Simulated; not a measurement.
Predict the output of the script below (unnamed code's Python interface).

Script `ca2mgn2_formation.py`:
```python
"""Is Ca2MgN2 bound against its elements, after relaxing atoms and volume at fixed cell shape."""

from collections import Counter
from dataclasses import dataclass

import dft as az
import numpy as np


@dataclass(frozen=True)
class Settings:
    cutoff_ev: int = 460
    k_spacing: float = 0.27
    smearing: str = "gaussian"
    sigma: float = 0.05


cfg = Settings()

PHASES = {
    "Ca2MgN2": (
        [(3.105534, -1.798736, 0.0), (3.105534, 1.798736, 0.0), (-0.011906, 0.0, 8.230967)],
        [
            ("Ca", (0.666277, 0.666277, 0.275563)),
            ("Ca", (0.333722, 0.333722, 0.724437)),
            ("Mg", (0.0, 0.0, 0.0)),
            ("N", (0.667786, 0.667786, 0.841647)),
            ("N", (0.332214, 0.332214, 0.158353)),
        ],
    ),
    "Ca": (
        [(0.0, 2.7942, 2.7942), (2.7942, 0.0, 2.7942), (2.7942, 2.7942, 0.0)],
        [
            ("Ca", (0.0, 0.0, 0.0)),
        ],
    ),
    "Mg": (
        [(3.2093, 0.0, 0.0), (-1.60465, 2.779335, 0.0), (0.0, 0.0, 5.2103)],
        [
            ("Mg", (1 / 3, 2 / 3, 0.25)),
            ("Mg", (2 / 3, 1 / 3, 0.75)),
        ],
    ),
    "N2": (
        [(9.0, 0.0, 0.0), (0.0, 9.5, 0.0), (0.0, 0.0, 10.0)],
        [
            ("N", (0.5, 0.5, 0.4445)),
            ("N", (0.5, 0.5, 0.5555)),
        ],
    ),
}


def build(vectors, sites):
    crystal = az.Crystal(lattice=az.Lattice.of(vectors))
    for symbol, position in sites:
        crystal = crystal.atom(symbol, position)
    return crystal

GASES = {"N2"}


def run_phase(name, crystal):
    calc = (
        crystal.calculation()
        .basis(cfg.cutoff_ev)
        .kpoints(spacing=cfg.k_spacing)
        .occupations(cfg.smearing, width=cfg.sigma)
        .stress()
    )
    if name in GASES:
        return calc.kpoints(1, 1, 1).relax(force_tolerance=0.03, max_steps=40).run(threads=1, backend="cpu")
    calc = calc.relax(force_tolerance=0.03, max_steps=40, fix_cell=["shape"])
    return calc.run(threads=1, backend="cpu")


def counts(outcome):
    return Counter(site.symbol for site in outcome.lattice.sites)

def formation_energy(outcome, mu):
    n = counts(outcome)
    return (outcome.report["energy_sigma0_ev"] - sum(k * mu[element] for element, k in n.items())) / sum(n.values())


def volume_per_atom(outcome):
    return abs(np.linalg.det(outcome.lattice.cell_ang)) / len(outcome.lattice.sites)

phases = {name: build(*cell) for name, cell in PHASES.items()}

done = {}
for name, crystal in phases.items():
    done[name] = run_phase(name, crystal)
    print(f"{name}: {done[name].report['energy_sigma0_ev']:.4f} eV, {len(done[name].lattice.sites)} atoms")

# energy of one atom in its reference phase
references = {"Ca": "Ca", "Mg": "Mg", "N": "N2"}
mu = {element: done[name].report["energy_sigma0_ev"] / len(done[name].lattice.sites) for element, name in references.items()}

target = done["Ca2MgN2"]
heat = formation_energy(target, mu)
n = counts(target)
print("cell content:", dict(n), " volume", round(volume_per_atom(target), 3), "A^3/atom")
print("formation energy", round(heat, 4), "eV/atom,", round(heat * sum(n.values()), 4), "eV per cell")
print("bound against the elements" if heat < 0 else "unbound against the elements")
# gas references are bare DFT energies, without zero-point or fitted corrections
```

Running `python ca2mgn2_formation.py` prints:
```text
DeckWarning: the atoms were moved onto the symmetric positions of the space group found under crystal.symmetry.tolerance 1.0e-5 (fractional; no operation is sought that the atoms, as they stand in a [...]
Ca2MgN2: -6328.0815 eV, 5 atoms
Ca: -1816.8595 eV, 1 atoms
Mg: -3847.5995 eV, 2 atoms
DeckWarning: output.stress: scf.convergence.dr2_threshold = 1e-7 eV (the SCF's general default) is looser than the 2e-10 eV advised for a printed stress (1e-10 eV for each atom of the cell: 2). What [...]
N2: -768.0341 eV, 2 atoms
cell content: {<Element.CA: 'Ca'>: 2, <Element.MG: 'Mg'>: 1, <Element.N: 'N'>: 2}  volume 18.408 A^3/atom
formation energy -0.5057 eV/atom, -2.5287 eV per cell
bound against the elements
```
(Warnings from the package without file and line, shortened.)

Reading the output:
- Total energies depend on the potentials; only differences at equal settings carry meaning.
- For the metals among these phases the mesh is modest: differences between phases can be off by up to 40 meV an atom.
- Atoms and volume are relaxed with the cell's shape held, which in cells of lower than cubic symmetry can hide stresses and shift volumes.
- No functional is typed, so the default, PBE, holds.
- The cells come from databases of deposited and of computed structures, and not all need be stable phases.
- The compound is the structure given, not necessarily its lowest; energies are at zero temperature, with no correction for gases. A semilocal functional's error on such energies is often 0.05 to 0.1 eV an atom, and 0.1 to 0.3 eV against gases such as O2 or F2.
- Hardware and time: 35 s on 1 thread of Arm Neoverse V2, with other jobs on the host, peak memory 0.69 GiB.

(Lines on the test bed's own set-up are left out of the output.)
